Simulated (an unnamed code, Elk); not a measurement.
**Y (P6_3/mmc): two all-electron programs compared**

```
Y
1.0
     3.64740    0.00000    0.00000
    -1.82370    3.15874    0.00000
     0.00000    0.00000    5.73060
Y
2
Direct
  0.33333 0.66667 0.25000
  0.66667 0.33333 0.75000
```

Cell and positions are as listed in the database, not relaxed. Both programs use PBEsol, scalar-relativistic bands, a 8×8×6 mesh for the density and a 16×16×8 mesh for the levels. Elk 11.2.3 with local patches: APW+lo, RKmax 7.5, extra and conduction local orbitals on the fine mesh. The unnamed code: LAPW with a basis error target of 1 meV/atom.

**Question.** How do the interband spectra along x compare, as means of ε₂ over windows of 3 eV (independent particles; Gaussian lines of σ = 0.15 eV in the unnamed code, Lorentzian lines of half width 0.14 eV in Elk)?

**Answer.** 

```csv
window (eV),Elk,unnamed code,unnamed code/Elk
3 to 6,4.54,4.41,0.97
6 to 9,2.72,2.78,1.02
9 to 12,0.53,0.47,0.90
12 to 15,0.19,0.17,0.87
15 to 18,0.11,0.10,–
18 to 21,0.10,0.07,–
21 to 24,1.04,1.05,1.01
```

Lorentzian tails move some weight between windows, most of all next to a gap or a strong peak.

Limits of these numbers: large density of states at the Fermi level, a magnetic or distorted state may lie lower; these sums move with the mesh, by several per cent and more for small sheets; Fermi surface not resolved by the mesh.

Wall times with 2 atoms in the input: PBEsol band structure in the unnamed code, 2.8 min, on one thread of Arm Neoverse V1. The times give a sense of scale. The hosts were shared, and the unnamed code was a development build.
